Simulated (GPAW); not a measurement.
ScAs:

```
As Sc
1.0
     0.00000    2.73200    2.73200
     2.73200    0.00000    2.73200
     2.73200    2.73200    0.00000
As Sc
1 1
Direct
  0.50000 0.50000 0.50000
  0.00000 0.00000 0.00000
```

```yaml
Program: GPAW 26.7.0
Task: relaxation of cell and atoms
Functional: PBE
Dispersion: D3(BJ)
Potentials_or_basis: GPAW PAW data sets (gpaw-data 1.2.1)
Cutoff: 600 eV
Basis: pw
k_mesh: 8 × 8 × 8
Occupations: fermi-dirac, width 0.05 eV
Spin: no spin polarisation
```

At the start: pressure -2.7 GPa; volume 20.39 Å³/atom.

Question: How do energy, volume and symmetry change on relaxing?

Answer: Over 3 steps the energy falls by 5.3 meV/atom and the volume is 19.76 Å³/atom (-3.1 %); space group Fm-3m (No. 225, to 0.05 Å).

The path:
```
step  energy change (eV)  largest force (eV/Å)  pressure (GPa)  volume (Å³)
   1              0.0000                0.0000           -2.71        40.78
   2             -0.0045                0.0000           -2.09        40.48
   3             -0.0105                0.0000            0.07        39.51
```

Final structure:
```cif
data_structure
_symmetry_space_group_name_H-M 'P 1'
_symmetry_Int_Tables_number 1
_cell_length_a 3.8232
_cell_length_b 3.8232
_cell_length_c 3.8232
_cell_angle_alpha 60.000
_cell_angle_beta 60.000
_cell_angle_gamma 60.000
_cell_volume 39.51
loop_
_atom_site_label
_atom_site_type_symbol
_atom_site_fract_x
_atom_site_fract_y
_atom_site_fract_z
_atom_site_occupancy
As1 As 0.50000 0.50000 0.50000 1
Sc1 Sc 0.00000 0.00000 0.00000 1
```

Caveat: the real-space grid changes only in steps as the cell moves; pairwise dispersion overbinds metals, which lowers pressure and volume.

Time and hardware: the PBE+D3(BJ) cell relaxation behind this (2 atoms in its input) took 37 s of wall time on one thread of Arm Neoverse V2. The host was shared with other jobs, which can slow a run.
